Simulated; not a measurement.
Ta3NbV4O20: do the settings matter for the field gradients?

This input was run with an electronic-structure code:

```yaml
crystal:
  lattice:
    - [7.07111, 0.0, 0.0]
    - [0.0, 5.628176, 0.0]
    - [-0.016463, 0.0, 12.060978]
  atoms:
    - { symbol: Ta, position: [0.657821, 0.0, 0.057188] }
    - { symbol: Ta, position: [0.161047, 0.5, 0.441408] }
    - { symbol: Ta, position: [0.343167, 0.5, 0.94258] }
    - { symbol: Nb, position: [0.845883, 0.0, 0.556925] }
    - { symbol: V, position: [0.032322, 0.0, 0.845186] }
    - { symbol: V, position: [0.467905, 0.0, 0.343856] }
    - { symbol: V, position: [0.967723, 0.5, 0.155462] }
    - { symbol: V, position: [0.531121, 0.5, 0.655982] }
    - { symbol: O, position: [0.974177, 0.0, 0.703526] }
    - { symbol: O, position: [0.526637, 0.0, 0.202456] }
    - { symbol: O, position: [0.02664, 0.5, 0.297139] }
    - { symbol: O, position: [0.47233, 0.5, 0.798339] }
    - { symbol: O, position: [0.658371, 0.249298, 0.625654] }
    - { symbol: O, position: [0.839769, 0.751827, 0.12483] }
    - { symbol: O, position: [0.339648, 0.748139, 0.374739] }
    - { symbol: O, position: [0.160016, 0.251815, 0.875625] }
    - { symbol: O, position: [0.339648, 0.251861, 0.374739] }
    - { symbol: O, position: [0.160016, 0.748185, 0.875625] }
    - { symbol: O, position: [0.658371, 0.750702, 0.625654] }
    - { symbol: O, position: [0.839769, 0.248173, 0.12483] }
    - { symbol: O, position: [0.000258, 0.250781, 0.499483] }
    - { symbol: O, position: [0.499922, 0.750113, 0.000353] }
    - { symbol: O, position: [0.000258, 0.749219, 0.499483] }
    - { symbol: O, position: [0.499922, 0.249887, 0.000353] }
    - { symbol: O, position: [0.824353, 0.0, 0.924069] }
    - { symbol: O, position: [0.674617, 0.0, 0.422595] }
    - { symbol: O, position: [0.17519, 0.5, 0.076135] }
    - { symbol: O, position: [0.323098, 0.5, 0.575786] }
kpoints:
  mp_grid: { grid: [3, 4, 2] }
scf:
  occupations: { method: fermi_dirac, width: 0.02 }
hamiltonian:
  xc: pbe
  pseudopotentials: { kind: paw }
output:
  forces: true
  stress: true
  populations: true
  efg:
    quadrupole_moments_barn: { Ta: 3.17, Nb: -0.32, V: -0.052, O: -0.02558 }
    contact_densities: true
basis:
  ecutwfc: "18.4 Ry"
```

It converged. Of its output the block on the nuclei alone is shown, without the SCF iterations, energies, forces and stress (one atom of each set, the first 14 sets):

```
--- PAW observables at the nuclei: V_zz in 10²¹ V/m², potentials from the cell's mean, atoms counted from 1 ---
  atom   1  Ta V_zz =    +2.586955   η = 0.9565   by run symmetry: allowed   C_q = +198.2908 MHz
            electrostatic potential = -14479.652706 V   contact ρ = 8154521.977119 e/Å³
  atom   2  Ta V_zz =    -0.601086   η = 0.6179   by run symmetry: allowed   C_q = -46.0734 MHz
            electrostatic potential = -14479.602350 V   contact ρ = 8154521.173800 e/Å³
  atom   3  Ta V_zz =    -1.750453   η = 0.2138   by run symmetry: allowed   C_q = -134.1727 MHz
            electrostatic potential = -14479.684592 V   contact ρ = 8154522.483063 e/Å³
  atom   4  Nb V_zz =    +1.170063   η = 0.7369   by run symmetry: allowed   C_q = -9.0534 MHz
            electrostatic potential = -6126.723995 V   contact ρ = 540931.438686 e/Å³
  atom   5  V  V_zz =    -0.890659   η = 0.3060   by run symmetry: allowed   C_q = +1.1199 MHz
            electrostatic potential = -2681.312550 V   contact ρ = 66018.210438 e/Å³
  atom   6  V  V_zz =    -0.637985   η = 0.8563   by run symmetry: allowed   C_q = +0.8022 MHz
            electrostatic potential = -2681.267224 V   contact ρ = 66018.304321 e/Å³
  atom   7  V  V_zz =    -0.791942   η = 0.6113   by run symmetry: allowed   C_q = +0.9958 MHz
            electrostatic potential = -2681.307759 V   contact ρ = 66018.212218 e/Å³
  atom   8  V  V_zz =    -1.002623   η = 0.5634   by run symmetry: allowed   C_q = +1.2607 MHz
            electrostatic potential = -2681.372804 V   contact ρ = 66018.159210 e/Å³
  atom   9  O  V_zz =    +3.108004   η = 0.2482   by run symmetry: allowed   C_q = -1.9224 MHz
            electrostatic potential = -616.183760 V   contact ρ = 2159.081456 e/Å³
  atom  10  O  V_zz =    +3.333411   η = 0.1713   by run symmetry: allowed   C_q = -2.0618 MHz
            electrostatic potential = -616.216073 V   contact ρ = 2158.786055 e/Å³
  atom  11  O  V_zz =    +3.230928   η = 0.2083   by run symmetry: allowed   C_q = -1.9984 MHz
            electrostatic potential = -616.233467 V   contact ρ = 2158.783072 e/Å³
  atom  12  O  V_zz =    +3.297511   η = 0.2942   by run symmetry: allowed   C_q = -2.0396 MHz
            electrostatic potential = -616.281784 V   contact ρ = 2158.692293 e/Å³
  atom  13  O  V_zz =    +2.879315   η = 0.3549   by run symmetry: allowed   C_q = -1.7809 MHz
            electrostatic potential = -616.310573 V   contact ρ = 2159.536408 e/Å³
  atom  14  O  V_zz =    +3.060814   η = 0.1992   by run symmetry: allowed   C_q = -1.8932 MHz
            electrostatic potential = -616.288513 V   contact ρ = 2159.165936 e/Å³
```

**Question.** Can these gradients be trusted, and how do they compare with a run on standard settings?

**Answer.** Not as converged values. Against the standard input the change is `basis.ecutwfc`: not typed → 18.4 Ry. A site carries the number of its first atom; V_zz in 10²¹ V/m².

```json
{"site": "Ta2", "atom": "2", "V_zz standard": "-0.78", "η standard": "0.06", "V_zz here": "-0.60", "η here": "0.62"}
{"site": "Ta3", "atom": "3", "V_zz standard": "-1.49", "η standard": "0.43", "V_zz here": "-1.75", "η here": "0.21"}
{"site": "Nb", "atom": "4", "V_zz standard": "1.27", "η standard": "0.61", "V_zz here": "1.17", "η here": "0.74"}
{"site": "V5", "atom": "5", "V_zz standard": "-1.24", "η standard": "0.33", "V_zz here": "-0.89", "η here": "0.31"}
{"site": "V6", "atom": "6", "V_zz standard": "-0.89", "η standard": "0.55", "V_zz here": "-0.64", "η here": "0.86"}
{"site": "V8", "atom": "8", "V_zz standard": "-1.46", "η standard": "0.45", "V_zz here": "-1.00", "η here": "0.56"}
{"site": "O9", "atom": "9", "V_zz standard": "3.61", "η standard": "0.24", "V_zz here": "3.11", "η here": "0.25"}
{"site": "O10", "atom": "10", "V_zz standard": "3.71", "η standard": "0.18", "V_zz here": "3.33", "η here": "0.17"}
{"site": "O12", "atom": "12", "V_zz standard": "3.69", "η standard": "0.30", "V_zz here": "3.30", "η here": "0.29"}
{"site": "O13", "atom": "13", "V_zz standard": "3.09", "η standard": "0.38", "V_zz here": "2.88", "η here": "0.35"}
{"site": "O21", "atom": "21", "V_zz standard": "1.64", "η standard": "0.67", "V_zz here": "1.22", "η here": "0.82"}
{"site": "O26", "atom": "26", "V_zz standard": "3.26", "η standard": "0.40", "V_zz here": "2.85", "η here": "0.40"}
```

The largest change of V_zz is on O9, from 3.61 to 3.11. In per cent, |V_zz| changes by -23 to +18 on Ta, -8 on Nb, -31 to -28 on V, -25 to -7 on O (all sites that start above 0.5). Where |V_zz| stays above 0.1, η moves most on Ta2, from 0.06 to 0.62. The table leaves out 10 of the 22 sites, with |V_zz| up to 3.60; their tensors move by 0.37 at most along any direction. The statements above cover all sites. SCF iterations: 11 and 14. New warnings: cutoff below recommended. In the changed run the cutoff of 250 eV lies below the one recommended for these PAW files, so its values aren't converged ones.

On the reference run: The largest force is 0.8 eV/Å, so the atoms aren't at the calculated equilibrium and relaxing them would move these values. Without spin–orbit coupling the gradients at and beside Ta can be off by some per cent, at some sites by more. With these PAW files V_zz is typically within 2 to 3 % of all-electron values, but misses above 10 % occur on Ta.

Of two timed runs behind this (inputs of 28 atoms), the shorter took 2.5 min of wall time and the longer 4.4 min, on one thread of Arm Neoverse N1. Launch command: `dft run input.yaml --threads 1 --pin off --max-ram 3072MiB --backend cpu --events-out ev --progress --plain --runs-dir out`. The hosts were shared with other jobs. The program was a development build.
